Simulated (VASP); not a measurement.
Runs of VASP 6.6.1 on LaTe. The structure is cubic, space group Fm-3m (No. 225). Conventional cell: a = 6.436 Å, b = 6.436 Å, c = 6.436 Å, α = 90.00°, β = 90.00°, γ = 90.00°. La (site symmetry m-3m) has 6 Te at 3.22 Å as nearest neighbours. Around Te (site symmetry m-3m) lie 6 La at 3.22 Å. 

| task | level | potentials or basis | cell | cutoff (eV) | smearing | gap on the mesh (eV) | pressure (GPa) | relaxed volume (Å³/atom) |
| --- | --- | --- | --- | --- | --- | --- | --- | --- |
| relaxation of cell and atoms | revPBE+D3 | VASP PAW PBE potentials, release 64 (La, Te) | relaxed | 600 | fermi-dirac 0.05 eV | none | 0.0 | 33.26 |
| relaxation of cell and atoms | PBE | VASP PAW PBE potentials, release 54 (La, Te) | relaxed | 600 | fermi-dirac 0.05 eV | none | 0.0 | 34.09 |
| relaxation of cell and atoms | PBEsol+D3 | VASP PAW PBE potentials, release 64 (La, Te) | relaxed | 600 | fermi-dirac 0.05 eV | none | 0.0 | 32.01 |
| relaxation of cell and atoms | PBEsol+rVV10 | VASP PAW PBE potentials, release 64 (La, Te) | relaxed | 600 | fermi-dirac 0.05 eV | none | 0.0 | 32.46 |
| relaxation of cell and atoms | RPBE+D4 | VASP PAW PBE potentials, release 64 (La, Te) | relaxed | 600 | fermi-dirac 0.05 eV | none | 0.0 | (a) |
| relaxation of cell and atoms | PBEsol+D3(BJ) | VASP PAW PBE potentials, release 64 (La, Te) | relaxed | 600 | fermi-dirac 0.05 eV | none | 0.0 | 31.35 |
| relaxation of cell and atoms | revPBE+D3(BJ) | VASP PAW PBE potentials, release 64 (La, Te) | relaxed | 600 | fermi-dirac 0.05 eV | none | 0.0 | (c) |
| relaxation of cell and atoms | PBE+D4 | VASP PAW PBE potentials, release 64 (La, Te) | relaxed | 600 | fermi-dirac 0.05 eV | none | 0.0 | 32.89 |
| single point | PBE | VASP PAW PBE potentials, release 64 (La, Te) | as given | 520 | gaussian 0.028 eV | none | (b) | - |
| relaxation of cell and atoms | PBE+rVV10 | VASP PAW PBE potentials, release 64 (La, Te) | relaxed | 600 | fermi-dirac 0.05 eV | none | 0.0 | 33.59 |
| relaxation of cell and atoms | PBE+D3 | VASP PAW PBE potentials, release 64 (La, Te) | relaxed | 600 | fermi-dirac 0.05 eV | none | 0.0 | 33.28 |

Alike in all rows: no spin polarisation; k mesh 7 × 7 × 7.

Task: Fill in the values left out.

Result: (a) 32.83; (b) 1.3; (c) 32.31.

Caveats: pairwise dispersion overbinds metals, which lowers pressure and volume (some runs); the PAW data sets were made with another functional, which shifts forces and pressure a little (some runs).

A k mesh can miss the band edges, and the runs leave out spin-orbit coupling on La, Te.

A gap of «none» marks a metal or a gap under the smearing width.

Time and hardware: 11 timed runs behind this (inputs of 2 atoms) took 18 s to 5.9 min of wall time each (median 1.7 min), on one MPI rank of various AMD EPYC and Intel Xeon processors. Of these: PBE single point, 18 s; revPBE+D3(BJ) cell relaxation, 52 s; PBE+D3 cell relaxation, 82 s; PBEsol+D3 cell relaxation, 1.7 min; RPBE+D4 cell relaxation, 2.2 min; PBE+D4 cell relaxation, 5.9 min. Launch command: `mpirun -np 1 vasp_std > vasp.out`. The times give a sense of scale, and aren't a controlled comparison. The hosts were shared with other jobs, which can slow a run.
